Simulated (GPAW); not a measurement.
ZnS (Wurtzite-2H):

```
Zn S
1.0
     3.81100    0.00000    0.00000
    -1.90550    3.30042    0.00000
     0.00000    0.00000    6.23400
Zn S
2 2
Direct
  0.66667 0.33333 0.50000
  0.33333 0.66667 0.00000
  0.66667 0.33333 0.88500
  0.33333 0.66667 0.38500
```

```yaml
Program: GPAW 26.7.0
Task: relaxation of cell and atoms
Functional: PW91
Potentials_or_basis: PAW data sets generated in the run's folder for this functional
Cutoff: 600 eV
Basis: pw
k_mesh: 6 × 6 × 3
Occupations: fermi-dirac, width 0.05 eV
Spin: no spin polarisation
```

At the start: pressure 2.0 GPa; volume 19.60 Å³/atom.

Q: How do energy, volume and symmetry change on relaxing?

A: Over 11 steps the energy falls by 8.3 meV/atom and the volume is 20.10 Å³/atom (+2.5 %); space group P6_3mc (No. 186, to 0.05 Å).

Step by step:
```csv
step,energy change (eV),largest force (eV/Å),pressure (GPa),volume (Å³)
1,0.0000,0.3239,1.98,78.41
2,-0.0085,0.2757,1.73,78.61
3,-0.0310,0.0351,0.45,79.85
4,-0.0314,0.0178,0.44,79.86
5,-0.0324,0.0190,0.24,80.08
6,-0.0329,0.0240,0.02,80.32
7,-0.0330,0.0158,-0.09,80.45
8,-0.0331,0.0092,-0.11,80.47
9,-0.0331,0.0010,-0.12,80.48
10,-0.0332,0.0084,-0.10,80.45
11,-0.0332,0.0087,-0.04,80.39
```

Final structure:
```yaml
crystal:
  lattice:
    - [3.83992, 0.00000, 0.00000]
    - [-1.91996, 3.32547, 0.00000]
    - [0.00000, 0.00000, 6.29525]
  atoms:
    - { symbol: Zn, position: [0.66667, 0.33333, 0.50542] }
    - { symbol: Zn, position: [0.33333, 0.66667, 0.00542] }
    - { symbol: S, position: [0.66667, 0.33333, 0.87967] }
    - { symbol: S, position: [0.33333, 0.66667, 0.37967] }
```

Caveat: the real-space grid changes only in steps as the cell moves.

Timing: the PW91 cell relaxation behind this (4 atoms in its input) took 4.3 min (wall time) on one thread of Arm Neoverse V2. The host was shared, so the time is rough.
